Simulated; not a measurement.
Al2O3:

```
CELL_PARAMETERS angstrom
4.83556 -2.75217 0.00000
4.83556 2.75217 0.00000
0.00000 0.00000 4.92453
ATOMIC_POSITIONS crystal
Al 0.00767 0.32864 0.93177
Al 0.67136 0.99233 0.93177
Al 0.32864 0.00767 0.43177
Al 0.99233 0.67136 0.43177
O 0.21910 0.78090 0.48915
O 0.10106 0.34116 0.58752
O 0.65884 0.89894 0.58752
O 0.34116 0.10106 0.08752
O 0.89894 0.65884 0.08752
O 0.78090 0.21910 0.98915
```

Measurements of this composition are mostly on another form, of space group No. 167.

Base run:

| Quantity | Value |
| --- | --- |
| Program | unnamed code |
| Functional | PBE |
| Potentials or basis | built-in PAW |
| Cutoff | 300 eV |
| Density cutoff | 1200 eV |
| k mesh | 6 × 6 × 6 |
| Occupations | fermi-dirac, width 0.05 eV |
| Spin | no spin polarisation |

Its results: band gap on the k mesh 4.31 eV, direct; pressure 5.2 GPa; largest force 0.228 eV/Å.

Question: The run is repeated on the same cell with these changes: cutoff from 300 eV to 420 eV (not typed: the program's choice for these potentials); k mesh from 6 × 6 × 6 to 3 × 3 × 3. What comes out?

Answer: Band gap on the k mesh 4.35 eV, direct; pressure 4.6 GPa; largest force 0.172 eV/Å.

Caveats: some runs use coarse meshes; the pressure holds a Pulay correction of +20.8 GPa for the finite cutoff (some runs); the cutoff lies under the one recommended for these potentials (some runs); odd divisions of the mesh miss points on the zone boundary, where band edges often lie, so the gap on the mesh can be too wide (some runs).

A k mesh can miss the band edges.

Timing: of two timed runs behind this (PBE single point; inputs of 10 atoms), the shorter needed 1.1 s of wall time and the longer 3.2 s, on 4 threads of Arm Neoverse V1. Launch command: `dft run input.yaml --threads 4 --pin off --max-ram 11264MiB --backend cpu --events-out ev --progress --plain --runs-dir out`. The hosts were shared, so the times are rough. The program was a development build.
